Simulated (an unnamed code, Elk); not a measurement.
Pt by two all-electron programs

```
Pt
1.0
     0.00000    1.97158    1.97158
     1.97158    0.00000    1.97158
     1.97158    1.97158    0.00000
Pt
1
Direct
  0.00000 0.00000 0.00000
```

Structure from Materials Project entry mp-126 (possibly hypothetical), not relaxed further.

No spin–orbit coupling, which matters for the heavy atoms here.

Methods: DFT, PBE, all-electron LAPW, scalar-relativistic (unnamed code); DFT, PBE, all-electron APW+lo, Dirac cores, scalar-relativistic bands (Elk 11.2.3 with local patches).

For LAPW: a Γ-centred 16×16×16 k mesh, Fermi–Dirac smearing of 0.05 eV, basis error target 0.25 meV/atom, no spin polarisation. Elk uses a Γ-centred 14×14×14 k mesh, Fermi–Dirac smearing of 0.0272 eV, R·Kmax = 8 on the mean sphere radius, lmax = 10.

Levels are in eV from the Fermi level of each run, named by the unnamed code's filling and matched by band index.

```csv
quantity,unnamed code,Elk,difference
"third level below zero at L (0.500, 0.500, 0.500)",-3.749,-3.759,-0.010
"highest filled level at L (0.500, 0.500, 0.500)",-0.406,-0.427,-0.021
"lowest empty level at L (0.500, 0.500, 0.500)",0.053,0.049,-0.004
"third empty level at L (0.500, 0.500, 0.500)",5.742,5.735,-0.007
"third level below zero at U (0.625, 0.250, 0.625)",-2.773,-2.783,-0.010
"highest filled level at U (0.625, 0.250, 0.625)",-0.152,-0.154,-0.002
"lowest empty level at U (0.625, 0.250, 0.625)",5.699,5.680,-0.019
"third level below zero at W (0.500, 0.250, 0.750)",-4.433,-4.437,-0.004
"highest filled level at W (0.500, 0.250, 0.750)",-1.940,-1.947,-0.007
"lowest empty level at W (0.500, 0.250, 0.750)",0.498,0.513,+0.015
```

Q: How closely do the listed levels (all under 8 eV) agree, and where least?

A: On average within 10 meV; the largest difference is 21 meV, for the highest filled level at L (0.500, 0.500, 0.500). Mesh, smearing or basis can differ between the runs, so the differences give a measure of numerical error and don't rank the programs.

Wall-clock times: unnamed code, 37 s on one thread (processor not recorded). Some hosts were shared, so the times are rough. The unnamed code was a development build.
